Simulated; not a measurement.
# BaC$_{2}$: what changed settings do

All trials start from this input:

```yaml
crystal:
  lattice:
    - [2.6188173636, 1.5119749099, 2.4859528344]
    - [-2.6188173636, 1.5119749099, 2.4859528344]
    - [0.0, -3.0239498197, 2.4859528344]
  atoms:
    - { symbol: Ba, position: [0.0, 0.0, 0.0] }
    - { symbol: C, position: [0.584937, 0.584937, 0.584937] }
    - { symbol: C, position: [0.415063, 0.415063, 0.415063] }
basis:
  ecutwfc: 420
kpoints:
  mp_grid: { grid: [6, 6, 6] }
hamiltonian:
  xc: pbe
scf:
  occupations: { method: gaussian, width: 0.1 }
output:
  forces: true
  stress: true
  eigenvalues: true
```

Command:

```bash
dft run input.yaml --threads 1 --pin off --max-ram 1331MiB --backend cpu --events-out ev --progress --plain --runs-dir out
```

The run converges in 6 SCF iterations on 32 irreducible k-points: pressure -0.68 GPa, largest force 0.035 eV/Å, gap on the sampled k-points 1.48 eV.

These settings were drawn at random to show what each does; none of the numbers is a converged property of the crystal. Each trial's input is given as a difference from the reference's; energies are extrapolated to zero smearing where there is one, and pressure is positive in compression.

**Question.** Trial 1 (left-handed cell):

```diff
 crystal:
   lattice:
-    - [2.6188173636, 1.5119749099, 2.4859528344]
-    - [-2.6188173636, 1.5119749099, 2.4859528344]
-    - [0.0, -3.0239498197, 2.4859528344]
+    - [-2.6188173636, 1.5119749099, 2.4859528344]
+    - [2.6188173636, 1.5119749099, 2.4859528344]
+    - [0.0, -3.0239498197, 2.4859528344]
 hamiltonian:
+  dispersion: d3bj
 scf:
+  max_iter: 71
```

What does the program give?

**Answer.** The run converges in 6 SCF iterations on 32 irreducible k-points: pressure -2.09 GPa, largest force 0.035 eV/Å, gap on the sampled k-points 1.48 eV.

**Question.** Trial 2:

```diff
 basis:
-  ecutwfc: 420
+  ecutwfc: 500
 hamiltonian:
-  xc: pbe
+  xc: r2scan
```

How does this run end?

**Answer.** The run converges in 7 SCF iterations on 32 irreducible k-points: pressure -1.63 GPa, largest force 0.668 eV/Å, gap on the sampled k-points 1.83 eV.

**Question.** Trial 3:

```diff
 basis:
-  ecutwfc: 420
+  ecutwfc: 260
 kpoints:
-  mp_grid: { grid: [6, 6, 6] }
+  mp_grid: { grid: [3, 3, 3], shift: [0.25, 0.87, 0.93] }
 scf:
+  convergence: { dr2_threshold: "1e-10 eV" }
```

How does this run end?

**Answer.** The run converges in 8 SCF iterations on 27 irreducible k-points: energy 280 meV per atom above the reference, pressure 0.23 GPa, largest force 0.488 eV/Å, gap on the sampled k-points 1.75 eV. It warns that the cutoff lies under the recommended one, 420 eV for these potentials; that the mesh lowers the symmetry.

**Question.** Trial 4:

```diff
 basis:
-  ecutwfc: 420
+  ecutwfc: 380
 hamiltonian:
-  xc: pbe
+  xc: lda
 scf:
-  occupations: { method: gaussian, width: 0.1 }
+  occupations: { method: methfessel_paxton, width: 0.2 }
+  mixing: { ndim: 3 }
+  initial_density: { chi_scale: 0, normalization: atom }
+  max_iter: 68
 output:
-  stress: true
+  stress: false
```

What happens?

**Answer.** The run converges in 7 SCF iterations on 32 irreducible k-points: largest force 0.408 eV/Å, gap on the sampled k-points 1.31 eV. It warns that the cutoff lies under the recommended one, 420 eV for these potentials.

**Question.** Trial 5 (origin moved):

```diff
 crystal:
   atoms:
-    - { symbol: Ba, position: [0.0, 0.0, 0.0] }
-    - { symbol: C, position: [0.584937, 0.584937, 0.584937] }
-    - { symbol: C, position: [0.415063, 0.415063, 0.415063] }
+    - { symbol: Ba, position: [0.882, 0.243, 0.716] }
+    - { symbol: C, position: [1.466937, 0.827937, 1.300937] }
+    - { symbol: C, position: [1.297063, 0.658063, 1.131063] }
-basis:
-  ecutwfc: 420
+basis: {}
 scf:
-  occupations: { method: gaussian, width: 0.1 }
+  occupations: { method: tetrahedron_uncorrected }
+magnetization:
+  spin_polarized: true
+  initial_magnetization: 6.0
+  spin_locking: { lock_magnetization: hard }
```

What does the program give?

**Answer.** The run converges in 10 SCF iterations on 32 irreducible k-points: energy 4.92 eV per atom above the reference, pressure 27.47 GPa, largest force 18.229 eV/Å, no gap, cell moment 6.00 μB. It warns that the printed bands weren't solved further after the SCF; that the SCF threshold is loose for the stress.

**Question.** Trial 6 (origin moved):

```diff
 crystal:
   atoms:
-    - { symbol: Ba, position: [0.0, 0.0, 0.0] }
-    - { symbol: C, position: [0.584937, 0.584937, 0.584937] }
-    - { symbol: C, position: [0.415063, 0.415063, 0.415063] }
+    - { symbol: Ba, position: [0.984, 0.76, 0.982] }
+    - { symbol: C, position: [1.568937, 1.344937, 1.566937] }
+    - { symbol: C, position: [1.399063, 1.175063, 1.397063] }
-basis:
-  ecutwfc: 420
+basis: {}
 kpoints:
-  mp_grid: { grid: [6, 6, 6] }
+  mp_grid: { grid: [7, 2, 5] }
 output:
+  dos: {}
+magnetization:
+  spin_polarized: true
+  initial_magnetization: 6.0
```

What happens?

**Answer.** The run converges in 15 SCF iterations on 36 irreducible k-points: energy 14.7 meV per atom above the reference, pressure -0.38 GPa, largest force 0.216 eV/Å, gap on the sampled k-points 1.50 eV, cell moment 0.00 μB. It warns that the starting moments were lost; that the mesh lowers the symmetry.

**Question.** Trial 7:

```diff
 scf:
-  occupations: { method: gaussian, width: 0.1 }
+  occupations: { method: explicit }
+  max_iter: 99
```

What does the program give?

**Answer.** The program refuses the input:

```text
Error: invalid value for `scf.occupations.values`: required for method: explicit
```

**Question.** Trial 8:

```diff
 basis:
+  ecutrho_ratio: 4
 kpoints:
-  mp_grid: { grid: [6, 6, 6] }
+  mp_grid: { grid: [1, 6, 6] }
 scf:
-  occupations: { method: gaussian, width: 0.1 }
+  occupations: { method: tetrahedron }
+  lower_state_search: standard
+  mixing: { algorithm: anderson, beta: 0.21, ndim: 3 }
+  initial_density: { chi_scale: 0, normalization: atom }
+  max_iter: 30
+  convergence: { dr2_threshold: "1e-5 eV" }
```

What happens?

**Answer.** The run converges in 11 SCF iterations on 13 irreducible k-points: energy 518 meV per atom above the reference, pressure 8.49 GPa, largest force 1.626 eV/Å, gap on the sampled k-points 2.06 eV. It warns that the printed bands weren't solved further after the SCF; that the SCF threshold is loose for the forces; that the SCF threshold is loose for the stress; that the mesh lowers the symmetry; that forces and stress under tetrahedra may miss the energy's slope.

**Question.** Trial 9:

```diff
-basis:
-  ecutwfc: 420
+basis: {}
 scf:
+  mixing: { beta: -0.3 }
+  max_iter: 97
```

How does this run end?

**Answer.** The program refuses the input:

```text
Error: invalid value for `scf.mixing.beta`: must be finite and in (0, 1]; got -0.3
```

Next try, with these keys changed back:

```diff
 scf:
-  mixing: { beta: -0.3 }
```

The run converges in 6 SCF iterations on 32 irreducible k-points: the reference's energy to 0.01 meV per atom, pressure -0.68 GPa, largest force 0.035 eV/Å, gap on the sampled k-points 1.48 eV.

**Question.** Trial 10:

```diff
 output:
-  forces: true
-  stress: true
+  forces: false
+  stress: false
+  optics: { e_range: [0, 10], sigma: 0.2 }
```

What happens?

**Answer.** The run converges in 8 SCF iterations on 32 irreducible k-points: energy 0.01 meV per atom below the reference, gap on the sampled k-points 1.48 eV.

Wall-clock times with 3 atoms in the input, where recorded: LDA single point, 3.1 s; PBE single point (7 runs), 2.3 to 40 s each; PBE+D3(BJ) single point, 3.9 s; r2SCAN single point, 9.2 s. They ran on one thread (processor not recorded). Each time covers all that its run computed. The program was a development build.
